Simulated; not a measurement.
# TiOs (Pm-3m): reference runs

How does TiOs come out in PBE? The cell is run as given and disturbed.

All numbers are computed with an electronic-structure code; they aren't measurements. Logs are shortened: lines on timing, memory, paths and dates and some standing lists are left out, and cuts for length are marked.

## (1) Starting point

Symmetry: Pm-3m, No. 221, cubic system. The conventional cell has a = 3.080 Å, b = 3.080 Å, c = 3.080 Å, α = 90.00°, β = 90.00°, γ = 90.00°. Os (site symmetry m-3m) is surrounded by 8 Ti at 2.67 Å. Ti (site symmetry m-3m) is surrounded by 8 Os at 2.67 Å.

## (2) Single point, PBE

input.yaml reads:

```yaml
crystal:
  lattice:
    - [3.08, 0.0, 0.0]
    - [0.0, 3.08, 0.0]
    - [0.0, 0.0, 3.08]
  atoms:
    - { symbol: Os, position: [0.0, 0.0, 0.0] }
    - { symbol: Ti, position: [0.5, 0.5, 0.5] }
kpoints:
  mp_grid: { grid: [9, 9, 9] }
scf:
  occupations: { method: fermi_dirac, width: 0.05 }
hamiltonian:
  xc: pbe
  pseudopotentials: { kind: all_electron, lapw: { basis_error: 0.001 } }
output:
  forces: true
  stress: true
  eigenvalues: true
  populations: true
```

Potentials or basis: all-electron LAPW, scalar-relativistic.

The run is started by

```sh
> dft run input.yaml --threads 1 --pin off --max-ram 3072MiB --backend cpu --events-out ev --progress --plain --runs-dir out
```

The program printed:

```text
Warning: RAYON_NUM_THREADS=1 ignored (pool sized by the plan → 1); use --threads N
Os: projections on atomic orbitals take those of the free atom 1s2 2s2 2p6 3s2 3p6 3d10 4s2 4p6 4d10 4f14 5s2 5p6 5d6 6s2, of charge +0.00 (hamiltonian.pseudopotentials.projection_atoms)
Ti: projections on atomic orbitals take those of the free atom 1s2 2s2 2p6 3s2 3p6 3d2 4s2, of charge +0.00 (hamiltonian.pseudopotentials.projection_atoms)
LAPW: plane waves up to 8.500 Å⁻¹, error target 1.0e-3 eV per atom; small_component_spin mean_spin; Ti in spheres of 1.293 Å, 12 of its electrons in bands, Dirac shells []; Os in spheres of 1.375 Å, 40 of its electrons in bands, Dirac shells [] (how accurate: hamiltonian.pseudopotentials.lapw.basis_error, Limitations)
Engine: dft, aarch64-unknown-linux-gnu
Pseudopotentials: kind: all_electron
Pseudopotential: Os, LAPW, valence charge 40, lapw/all_electron/scalar/gaussian/Os, Koelling and Harmon's equation, gaussian nucleus
Pseudopotential: Ti, LAPW, valence charge 12, lapw/all_electron/scalar/gaussian/Ti, Koelling and Harmon's equation, gaussian nucleus
Functional definition: PBE
  parameter kappa = 0.804
  parameter beta = 0.06672455060314922
  exchange = pbe_x(kappa = kappa, mu = beta*pi^2/3)
  correlation = pbe_c(beta = beta)
Crystal: 2 atoms, lattice volume = 29.218 Å³
Basis set: ecut = 275.27388211959885 eV, 305 PW (Γ), exchange–correlation at level 2
Bands: 32, of which v1, the nominal top of the filled ones, is band 26 counted from 1 (25 counted from 0)
Symmetry: 48 space group operations
Space group: Pm-3m (ITA 221), of the structure as read, at distance tolerance 3.1e-5 Å
k-points: 35 of 729
Non-local potential: Os, projectors of the file, none
Non-local potential: Ti, projectors of the file, none
Initial density: superposition of atomic densities (chi_scale 0.1, normalization cell, long waves kept (reshape's long-wave potential 0.00 eV rms))
Initial wavefunctions: plane waves of lowest kinetic energy (no species holds an atomic orbital)
Functional: x = pbe(κ = 0.804, μ = 0.2195149727645171), c = pbe(β = 0.06672455060314922)
iter 1 solved again at ethr=7.69e-4 eV; its pass at ethr=1.00e-1 eV (dr2=4.00e-1 eV) is discarded
SCF iter   1: F=—  HF=-492661.109364 eV  |F-HF|=—  |Δ(HF+E_count)|=         —  Δρ=3.78e-2  dr2=4.01e-1  ethr=7.69e-4  ⟨swp⟩=2.2  Hψ=7086  notcnv=0
preconditioner: auto → Resta (q_TF=auto, 3.003 Å⁻¹)  ε∞=14.4  [insulator: Δε(μ)=0.191 eV  Ē_g=6.505 eV  σ=0.050 eV  W_gap=0.59  n_scr=18 (ndim 8)  ℏωp=23.8 eV  f_vac=0.000  D(μ)=0.29/eV (n_scr^D=0)  ε∞_Penn≈14.4]
SCF iter   2: F=—  HF=-492660.759053 eV  |F-HF|=—  |Δ(HF+E_count)|=   3.50e-1  Δρ=2.85e-2  dr2=3.53e-1  ethr=7.69e-4  ⟨swp⟩=2.3  Hψ=3558  notcnv=0
preconditioner: auto → Kerker (q_TF=auto, 3.003 Å⁻¹)  [metal: Δε(μ)=0.112 eV  Ē_g=5.794 eV  σ=0.050 eV  W_gap=0.48  n_scr=18 (ndim 8)  ℏωp=23.8 eV  f_vac=0.000  D(μ)=0.59/eV (n_scr^D=0)]
SCF iter   3: F=—  HF=-492660.705251 eV  |F-HF|=—  |Δ(HF+E_count)|=   5.38e-2  Δρ=2.43e-2  dr2=2.80e-1  ethr=6.78e-4  ⟨swp⟩=2.0  Hψ=3366  notcnv=0
SCF iter   4: F=—  HF=-492660.649003 eV  |F-HF|=—  |Δ(HF+E_count)|=   5.62e-2  Δρ=1.35e-2  dr2=7.64e-2  ethr=5.39e-4  ⟨swp⟩=2.0  Hψ=3255  notcnv=0
SCF iter   5: F=—  HF=-492660.635392 eV  |F-HF|=—  |Δ(HF+E_count)|=         —  Δρ=4.69e-3  dr2=8.05e-3  ethr=1.47e-4  ⟨swp⟩=2.0  Hψ=3342  notcnv=0
the basis was enlarged: its passes take 901.7 KiB over the memory plan, 1 of 1 planned eigensolver slots
iter 6 solved again at ethr=1.15e-6 eV; its pass at ethr=1.55e-5 eV (dr2=5.98e-4 eV) is discarded
SCF iter   6: F=—  HF=-492660.635108 eV  |F-HF|=—  |Δ(HF+E_count)|=   2.84e-4  Δρ=1.47e-3  dr2=5.97e-4  ethr=1.15e-6  ⟨swp⟩=2.0  Hψ=5610  notcnv=0
SCF iter   7: F=—  HF=-492660.635301 eV  |F-HF|=—  |Δ(HF+E_count)|=   1.93e-4  Δρ=8.05e-4  dr2=3.41e-4  ethr=1.15e-6  ⟨swp⟩=2.0  Hψ=3330  notcnv=0
SCF iter   8: F=—  HF=-492660.635235 eV  |F-HF|=—  |Δ(HF+E_count)|=   6.57e-5  Δρ=2.00e-4  dr2=1.97e-5  ethr=6.56e-7  ⟨swp⟩=2.0  Hψ=3330  notcnv=0
SCF iter   9: F=—  HF=-492660.635233 eV  |F-HF|=—  |Δ(HF+E_count)|=   2.81e-6  Δρ=5.07e-5  dr2=1.35e-6  ethr=3.78e-8  ⟨swp⟩=2.0  Hψ=3330  notcnv=0
SCF iter  10: F=-492660.635232 eV  HF=-492660.635232 eV  |F-HF|=1.54e-8  |Δ(HF+E_count)|=   2.39e-7  Δρ=5.13e-6  dr2=1.11e-8  ethr=2.59e-9  ⟨swp⟩=2.0  Hψ=3330  notcnv=0
SCF 1 converged in 10 iterations: F = -492660.635232 eV  dr2 = 1.11e-8
SCF converged after 10 iterations
Free energy (F): -492660.635232 eV
Harris-Foulkes:  -492660.635232 eV  (|F-HF|=1.54e-8)
Internal energy: -492660.629191 eV  (E = F + TS)
E sigma→0 (E₀):  -492660.632212 eV
Entropy (-TS):   -0.006041 eV (-3.021 meV/atom)
Fermi energy:    23.762224 eV
--- Per-component energies (eV) ---
  E_band       = -2877.500993
  E_kinetic    = 552773.117481
  E_xc         = -10408.149612
  E_electrostatic = -1035025.597060  (all electrons and nuclei)
  E_smearing   = -0.006041  (= −TS)
  E_closure    = 0.000000  (closes the sum)
  E_atoms      = -492641.532353  (free atoms, spherical and without spin; not in F)
  Σ components = -492660.635232   (vs F -492660.635232, Δ=0.00e0)
  Basis errors (estimates in eV, not in F): energy 2.1e-4 per atom: plane waves 1.7e-4 (8.9e-5 summed), levels above the bands 5.9e-72, relativity 4.5e-8, radial functions 3.7e-5, core shells 6.4e-7; eigenvalues (radial functions only) 1.1e-6; not estimated: angular momenta, meshes, grids; target (lapw.basis_error) 1.0e-3; muffin-tin radii Ti 1.293 Å, Os 1.375 Å
--- Forces (eV/Å), atoms counted from 1 ---
  atom   1  Os    -0.00000000    -0.00000000    -0.00000000
  atom   2  Ti    -0.00000000     0.00000000     0.00000000
  max |Σ_I F_I| component: 4.31e-30 eV/Å
--- Stress (GPa, compression-positive) ---
        3.664424       0.000000       0.000000
        0.000000       3.664424       0.000000
        0.000000       0.000000       3.664424
  P = ⅓ Tr σ = 3.6644 GPa (36.644 kbar)
--- Band table (eV; the first three rows and the last of 35) ---
  k-point 0: bands = ["-243.1979", "-243.1979", "-243.1255", "-243.1255", "-243.1255", "-62.1132", "-33.1556", "-22.7392", "-22.7392", "-22.7392", "-22.6998", "-22.6998", "-22.6998", "-22.6492", "-21.4952", "-21.4952", "-21.4952", "-9.3060", "-9.3060", "-9.3060", "15.2919", "18.5370", "18.5370", "22.4774", "22.4774", "22.4774", "25.6738", "25.6738", "27.4776", "27.4776", "27.4776", "32.7262"]
  k-point 1: bands = ["-243.1979", "-243.1979", "-243.1255", "-243.1255", "-243.1255", "-62.1126", "-33.1537", "-22.7395", "-22.7391", "-22.7391", "-22.6999", "-22.6997", "-22.6997", "-22.6492", "-21.5114", "-21.4931", "-21.4931", "-9.3361", "-9.3064", "-9.3064", "15.5601", "18.6646", "18.7390", "22.4281", "22.4281", "22.5760", "25.4031", "25.7682", "26.9277", "26.9277", "27.3161", "31.8175"]
  k-point 2: bands = ["-243.1979", "-243.1979", "-243.1255", "-243.1255", "-243.1255", "-62.1109", "-33.1489", "-22.7404", "-22.7390", "-22.7390", "-22.7000", "-22.6995", "-22.6995", "-22.6493", "-21.5521", "-21.4878", "-21.4878", "-9.4117", "-9.3072", "-9.3072", "16.3051", "19.0310", "19.2763", "22.3167", "22.3167", "22.8573", "24.6886", "25.9035", "25.9035", "25.9970", "26.8786", "29.9585"]
  k-point 34: bands = ["-243.1979", "-243.1979", "-243.1255", "-243.1255", "-243.1255", "-62.0972", "-33.0941", "-22.7415", "-22.7415", "-22.7415", "-22.6985", "-22.6985", "-22.6985", "-22.6496", "-21.6114", "-21.6105", "-21.6105", "-9.5014", "-9.5014", "-9.4976", "20.0060", "20.1572", "20.1572", "22.0595", "22.1711", "22.1711", "25.2093", "25.2093", "26.7715", "26.7715", "30.6899", "32.9052"]
--- Löwdin populations: 2 sites ---
  site symbol       q [e]
     0     Os     75.9728
     1     Ti     21.7392
  spilling = 0.002939 (of n_electrons = 98.000000)
```

Run time: 11 s. Hardware: 1 thread of Arm Neoverse V2, shared host; peak memory 0.33 GiB.

What came out:

* Free energy: -492660.6352 eV
* Pressure: 3.7 GPa
* Band gap on the k mesh: none (metal or under the smearing width)

Levels at points of the mesh, in eV from the Fermi level:
| k point | band 23 | band 24 | band 25 | band 26 | band 27 | band 28 | band 29 | band 30 |
| --- | --- | --- | --- | --- | --- | --- | --- | --- |
| (0.00, 0.00, 0.00) | -5.23 | -1.28 | -1.28 | -1.28 | 1.91 | 1.91 | 3.72 | 3.72 |

## (3) Single point, PBE (atoms moved at random, drawn with an rms of 0.05 Å)

Edit input.yaml of step 2 so:

```diff
@@ -6,4 +6,4 @@
   atoms:
-    - { symbol: Os, position: [0.0, 0.0, 0.0] }
-    - { symbol: Ti, position: [0.5, 0.5, 0.5] }
+    - { symbol: Os, position: [0.01376, 0.010043, 0.003364] }
+    - { symbol: Ti, position: [0.477287, 0.513424, 0.487312] }
 kpoints:
```

Potentials or basis: all-electron LAPW, scalar-relativistic.

The run is started by

```sh
> dft run input.yaml --threads 1 --pin off --max-ram 3072MiB --backend cpu --events-out ev --progress --plain --runs-dir out
```

The program printed:

```text
Warning: RAYON_NUM_THREADS=1 ignored (pool sized by the plan → 1); use --threads N
Os: projections on atomic orbitals take those of the free atom 1s2 2s2 2p6 3s2 3p6 3d10 4s2 4p6 4d10 4f14 5s2 5p6 5d6 6s2, of charge +0.00 (hamiltonian.pseudopotentials.projection_atoms)
Ti: projections on atomic orbitals take those of the free atom 1s2 2s2 2p6 3s2 3p6 3d2 4s2, of charge +0.00 (hamiltonian.pseudopotentials.projection_atoms)
LAPW: plane waves up to 8.846 Å⁻¹, error target 1.0e-3 eV per atom; small_component_spin mean_spin; Ti in spheres of 1.237 Å, 18 of its electrons in bands, Dirac shells []; Os in spheres of 1.332 Å, 40 of its electrons in bands, Dirac shells [] (how accurate: hamiltonian.pseudopotentials.lapw.basis_error, Limitations)
Engine: dft, aarch64-unknown-linux-gnu
Pseudopotentials: kind: all_electron
Pseudopotential: Os, LAPW, valence charge 40, lapw/all_electron/scalar/gaussian/Os, Koelling and Harmon's equation, gaussian nucleus
Pseudopotential: Ti, LAPW, valence charge 18, lapw/all_electron/scalar/gaussian/Ti, Koelling and Harmon's equation, gaussian nucleus
Functional definition: PBE
  parameter kappa = 0.804
[... 47 lines left out ...]
--- Forces (eV/Å), atoms counted from 1 ---
  atom   1  Os    -0.82345454     0.07764592    -0.36795857
  atom   2  Ti     0.82344609    -0.07764521     0.36795498
  max |Σ_I F_I| component: 8.46e-6 eV/Å
--- Stress (GPa, compression-positive) ---
        4.628190      -0.104851       0.491065
       -0.104851       5.340118      -0.048753
        0.491065      -0.048753       5.194948
  P = ⅓ Tr σ = 5.0544 GPa (50.544 kbar)
--- Band table (eV; the first three rows and the last of 365) ---
  k-point 0: bands = ["-414.7144", "-414.7112", "-414.7108", "-243.1954", "-243.1947", "-243.1243", "-243.1242", "-243.1235", "-62.1146", "-33.1485", "-22.7378", "-22.7371", "-22.7359", "-22.7000", "-22.6982", "-22.6970", "-22.6488", "-21.5026", "-21.5008", "-21.4953", "-9.3057", "-9.2997", "-9.2983", "15.3015", "18.5059", "18.5628", "22.4116", "22.5114", "22.5114", "25.5510", "25.6985", "27.4006", "27.4047", "27.5358", "32.7414"]
  k-point 1: bands = ["-414.7144", "-414.7112", "-414.7108", "-243.1954", "-243.1947", "-243.1243", "-243.1242", "-243.1235", "-62.1139", "-33.1466", "-22.7380", "-22.7371", "-22.7360", "-22.7000", "-22.6981", "-22.6970", "-22.6488", "-21.5170", "-21.4989", "-21.4948", "-9.3298", "-9.3058", "-9.2987", "15.5698", "18.6570", "18.7360", "22.3697", "22.4612", "22.5930", "25.2765", "25.7531", "26.9581", "26.9712", "27.2893", "31.8534"]
  k-point 2: bands = ["-414.7144", "-414.7112", "-414.7108", "-243.1954", "-243.1947", "-243.1243", "-243.1242", "-243.1235", "-62.1123", "-33.1419", "-22.7386", "-22.7369", "-22.7361", "-22.6999", "-22.6979", "-22.6969", "-22.6489", "-21.5573", "-21.4935", "-21.4900", "-9.4054", "-9.3059", "-9.2999", "16.3149", "19.0122", "19.2689", "22.2584", "22.3372", "22.8418", "24.5363", "25.9134", "25.9623", "26.1401", "26.8917", "29.9857"]
  k-point 364: bands = ["-414.7144", "-414.7112", "-414.7108", "-243.1954", "-243.1947", "-243.1243", "-243.1242", "-243.1235", "-62.1079", "-33.1269", "-22.7399", "-22.7369", "-22.7365", "-22.6998", "-22.6974", "-22.6965", "-22.6491", "-21.6313", "-21.5013", "-21.4996", "-9.5349", "-9.3250", "-9.3161", "18.4749", "20.0678", "20.1400", "21.4331", "22.1215", "22.5324", "24.0987", "24.7097", "25.4056", "26.0507", "26.7752", "27.8840"]
--- Löwdin populations: 2 sites ---
  site symbol       q [e]
     0     Os     75.9713
     1     Ti     21.7385
  spilling = 0.002961 (of n_electrons = 98.000000)
```

populations.tsv:

```text
# site	symbol	l	j	q
# orbitals = lowdin
# n_electrons = 98.000000
# spilling = 0.002961
# projection_atom_Os: 1s2 2s2 2p6 3s2 3p6 3d10 4s2 4p6 4d10 4f14 5s2 5p6 5d6 6s2
# projection_atom_Ti: 1s2 2s2 2p6 3s2 3p6 3d2 4s2
0	Os	0_1S	-	1.999999
0	Os	0_2S	-	1.999978
0	Os	0_3S	-	1.999719
0	Os	0_4S	-	1.997214
0	Os	0_5S	-	1.962120
0	Os	0_6S	-	0.957976
0	Os	1_2P	-	6.000000
0	Os	1_3P	-	5.999998
0	Os	1_4P	-	5.999881
0	Os	1_5P	-	5.987535
0	Os	2_3D	-	10.000000
0	Os	2_4D	-	9.999966
0	Os	2_5D	-	7.067020
0	Os	3_4F	-	13.999876
1	Ti	0_1S	-	1.999979
1	Ti	0_2S	-	1.998784
1	Ti	0_3S	-	1.966079
1	Ti	0_4S	-	0.850864
1	Ti	1_2P	-	5.999989
1	Ti	1_3P	-	5.994589
1	Ti	2_3D	-	2.928234
```

It took 3.2 min on 1 thread of Arm Neoverse V2, shared host; peak memory 1 GiB.

What came out:

```yaml
Free_energy: -492660.5796 eV
Pressure: 5.1 GPa
Largest_force: 0.905 eV/Å
Band_gap_on_the_k_mesh: none (metal or under the smearing width)
```

Forces on the atoms (eV/Å):
```
Os  -0.823  0.078 -0.368
Ti   0.823 -0.078  0.368
```

Stress tensor (GPa, compression positive):
```
 4.63 -0.10  0.49
-0.10  5.34 -0.05
 0.49 -0.05  5.19
```

Levels at points of the mesh, in eV from the Fermi level:
| k point | band 25 | band 26 | band 27 | band 28 | band 29 | band 30 | band 31 | band 32 | band 33 | band 34 |
| --- | --- | --- | --- | --- | --- | --- | --- | --- | --- | --- |
| (0.00, 0.00, 0.00) | -5.28 | -5.22 | -1.37 | -1.27 | -1.27 | 1.77 | 1.92 | 3.62 | 3.62 | 3.75 |
